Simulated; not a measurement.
In2Se3:

```xyz
5
Lattice="3.9754 0.0000 0.0000 1.9861 3.4440 0.0000 0.0164 0.0283 9.8641" Properties=species:S:1:pos:R:3 pbc="T T T"
In    3.9765    2.2985    1.8705
In    2.0014    1.1738    7.9936
Se    3.9893    2.3226    6.6715
Se    1.9886    1.1498    3.1926
Se    0.0000    0.0000    0.0000
```

The cell comes from a database or a generator and needn't be the stable form of this composition.

Base run:

| Quantity | Value |
| --- | --- |
| Program | unnamed code |
| Functional | r2SCAN |
| Potentials or basis | all-electron LAPW, scalar-relativistic |
| Cutoff | 248 eV (chosen from the basis error) |
| Basis error allowed | 0.002 eV/atom |
| k mesh | 8 × 8 × 3 |
| Occupations | fermi-dirac, width 0.05 eV |
| Spin | no spin polarisation |

Its results: band gap on the k mesh 0.52 eV, indirect (least direct gap 0.90 eV); pressure 0.0 GPa; largest force 0.019 eV/Å.

Task: The run is repeated on the same cell with these changes: functional from r2SCAN to PBEsol. What comes out?

Result: Band gap on the k mesh 0.17 eV, indirect (least direct gap 0.52 eV); pressure -1.0 GPa; largest force 0.127 eV/Å.

r2SCAN gives the wider gap, since meta-GGAs in the generalised Kohn-Sham scheme recover part of the derivative discontinuity.

Caveats: spin-orbit coupling is left out, which moves the levels of the heavy elements.

A k mesh can miss the band edges.

Wall times with 5 atoms in the input: PBEsol band structure, 96 s; r2SCAN band structure, 1.8 min. They ran on 4 threads of Intel Xeon at 2.5 GHz (Skylake/Cascade Lake). Launch command: `dft run input.yaml --threads 4 --pin off --max-ram 12288MiB --backend cpu --events-out ev --progress --plain --runs-dir out`. Each time covers all that its run computed. The hosts were shared with other jobs. The program was a development build.
